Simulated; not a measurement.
What is wrong with this input? (Zn3CdS4)

Intended: Zn3CdS4, PBE, plane waves and PAW. The input:

```yaml
crystal:
  lattice:
    - [5.51101202, 0.0, 0.0]
    - [0.0, 5.51101202, 0.0]
    - [0.0, 0.0, 5.51101202]
  atoms:
    - { symbol: Zn, position: [0.0, 0.5, 0.5] }
    - { symbol: Zn, position: [0.5, 0.0, 0.5] }
    - { symbol: Zn, position: [0.5, 0.5, 0.0] }
    - { symbol: Cd, position: [0.0, 0.0, 0.0] }
    - { symbol: S, position: [0.26268019, 0.26268019, 0.26268019] }
    - { symbol: S, position: [0.73731981, 0.73731981, 0.26268019] }
    - { symbol: S, position: [0.26268019, 0.73731981, 0.73731981] }
    - { symbol: S, position: [0.73731981, 0.26268019, 0.73731981] }
basis:
  ecutwfc: 420
kpoints:
  mp_grid: { grid: [6, 6, 6] }
hamiltonian:
  xc: pbe
scf:
  occupations: { method: gaussian, width: 0.02 }
  max_iter: 12
  convergence: { dr2_threshold: "1e-19 eV" }
output:
  forces: true
  stress: true
  eigenvalues: true
```

Command:

```bash
dft run input.yaml --threads 2 --pin off --max-ram 4096MiB --backend cpu --events-out ev --progress --plain --runs-dir out
```

From the log (HF is the Harris–Foulkes energy, dr2 the density residual in eV):

```text
Pseudopotential: Zn, paw, valence charge 12, recommended cutoff 420 eV (normal)
Pseudopotential: Cd, paw, valence charge 20, recommended cutoff 420 eV (normal)
Pseudopotential: S, paw, valence charge 6, recommended cutoff 420 eV (normal)
Crystal: 8 atoms, lattice volume = 167.376 Å³
Basis set: ecut = 420 eV, 3239 PW (Γ), exchange–correlation on 80×80×80 points (8 copies of the dense FFT grid, shifted against one another)
Bands: 48, of which v1, the nominal top of the filled ones, is band 40 counted from 1 (39 counted from 0)
Symmetry: 24 space group operations
Space group: P-43m (ITA 215), of the structure as read, at distance tolerance 5.5e-5 Å
k-points: 20 of 216 (time reversal used)
Initial density: superposition of atomic densities, corrected by the library's trained network
SCF iter   1: HF=-21825.877524 eV  Δρ=6.54e-4  dr2=9.58e-4
SCF iter   2: HF=-21825.879842 eV  Δρ=4.51e-4  dr2=2.90e-4
SCF iter   3: HF=-21825.879926 eV  Δρ=1.65e-4  dr2=4.66e-5
automatic band count: iteration 3 solves 47 bands in place of 48: the levels show a gap, and the empty bands left out lie too high to hold charge; the band table lists the bands solved (type scf.n_extra_bands for more)
SCF iter   4: HF=-21825.879541 eV  Δρ=6.30e-5  dr2=4.91e-6
   ...
SCF iter  10: HF=-21825.879548 eV  Δρ=4.13e-8  dr2=2.34e-12
SCF iter  11: HF=-21825.879548 eV  Δρ=1.18e-8  dr2=1.52e-13
SCF iter  12: HF=-21825.879548 eV  Δρ=2.75e-9  dr2=1.48e-14
automatic band count: iteration 12 solves 48 bands in place of 47: the SCF can't look for a level among the bands left out, or has no iteration left to take one in, so it keeps every band
Error: did not converge after 12 iterations: onsite_residual = 1.86e-14 (threshold 1.00e-19), under the density mixer `msr1`, which `scf.mixing.algorithm: auto` chose by the deck's other keys (type `scf.mixing.algorithm: msr1` to keep it); raise `scf.max_iter`, which need not help a stalled SCF …
```

**Question.** What is the cause?
A. No empty bands beside a smearing
B. Lattice vectors in bohr read as angstrom
C. An SCF threshold too tight for the iterations allowed
D. No spin polarisation on a magnet
E. Two atoms' positions swapped

**Answer.** C. The residual can't fall so far within the iterations allowed. The cure is the default threshold.

The change to the input:

```diff
 scf:
-  max_iter: 12
-  convergence: { dr2_threshold: "1e-19 eV" }
```

The mended run converges, with a pressure of 1.97 GPa, a gap on the mesh of 1.78 eV.

The mended run took 20 s on 2 threads of Arm Neoverse N1, with other jobs on the host, peak memory 0.46 GiB.